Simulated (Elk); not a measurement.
## Energy loss in MgO (Fm-3m) at finite momentum

```
CELL_PARAMETERS angstrom
0.00000 2.10850 2.10850
2.10850 0.00000 2.10850
2.10850 2.10850 0.00000
ATOMIC_POSITIONS crystal
Mg 0.00000 0.00000 0.00000
O 0.50000 0.50000 0.50000
```

Conventional cell: a = 4.217 Å, b = 4.217 Å, c = 4.217 Å, α = 90.00°, β = 90.00°, γ = 90.00°. Around Mg (atom 1) lie 6 O at 2.11 Å. O (atom 2) is surrounded by 6 Mg at 2.11 Å.

Computed, not measured; unless marked otherwise by PBEsol, all-electron APW+lo in Elk 11.2.3 with local patches, scalar-relativistic. k mesh 10×10×10, line width of 0.136 eV, RKmax 7.5. Cell and positions are as listed in the database, not relaxed.

Random-phase approximation with local fields up to 2.2 bohr⁻¹ and an energy cutoff (emaxrf) of 41 eV, q along [110], window to 30 eV, curves smoothed by a further Gaussian of 0.3 eV.

**Question.** Where does the highest loss peak inside the window lie at each momentum transfer?

**Answer.** 

```csv
q (Å⁻¹),peak (eV),height
0.421,23.38,1.68
0.843,24.23,1.16
1.264,21.21,0.80
```

The highest peak can change from one feature to another as q grows.

**Question.** Tabulate −Im 1/ε(q, E).

**Answer.** 

```
E (eV)  q = 0.42  q = 0.84  q = 1.26
   0.8     0.000     0.000     0.000
   1.4     0.001     0.001     0.000
   2.0     0.001     0.001     0.001
   2.6     0.002     0.001     0.001
   3.2     0.002     0.002     0.001
   3.8     0.003     0.002     0.001
   4.4     0.004     0.002     0.002
   5.0     0.010     0.003     0.002
   5.6     0.031     0.007     0.003
   6.2     0.049     0.013     0.005
   6.8     0.069     0.023     0.009
   7.4     0.070     0.038     0.021
   8.0     0.089     0.062     0.033
   8.6     0.102     0.088     0.045
   9.2     0.149     0.107     0.059
   9.8     0.174     0.124     0.079
  10.4     0.182     0.142     0.118
  11.0     0.194     0.189     0.151
  11.6     0.250     0.223     0.177
  12.2     0.277     0.223     0.193
  12.8     0.342     0.220     0.241
  13.4     0.366     0.238     0.271
  14.0     0.386     0.373     0.320
  14.6     0.417     0.504     0.367
  15.2     0.454     0.580     0.457
  15.8     0.426     0.521     0.533
  16.4     0.410     0.420     0.487
  17.0     0.418     0.387     0.390
  17.6     0.389     0.394     0.381
  18.2     0.442     0.461     0.422
  18.8     0.576     0.509     0.460
  19.4     0.779     0.634     0.589
  20.0     1.060     0.854     0.694
  20.6     1.042     0.914     0.748
  21.2     1.160     0.949     0.798
  21.8     1.300     1.038     0.739
  22.4     1.461     1.110     0.659
  23.0     1.661     1.088     0.605
  23.6     1.676     1.059     0.606
  24.2     1.644     1.164     0.621
  24.8     1.410     1.002     0.583
  25.4     1.117     0.850     0.605
  26.0     1.042     0.948     0.628
  26.6     0.856     0.891     0.684
  27.2     0.631     0.695     0.601
  27.8     0.558     0.598     0.545
  28.4     0.512     0.524     0.471
  29.0     0.434     0.480     0.476
  29.6     0.413     0.460     0.498
```

Limits of these numbers: semilocal gaps are low, and what follows the gap (onsets, screening, light masses) shifts with it; an audit marked the listed cell as up to 0.3 per cent off later refinements; this read-out of Elk was held against a second program or published values on a few crystals only; spectra summed at the mesh points alone; local fields cut at few waves; the k mesh is coarse, so small wiggles aren't features, and a higher peak can lie above the window.

Cost: 3 timed runs behind this (inputs of 2 atoms) took 98 to 99 s of wall time each, on one thread of Arm Neoverse N1. Launch command: `OMP_NUM_THREADS=1 elk`. The hosts were shared with other jobs, which can slow a run.
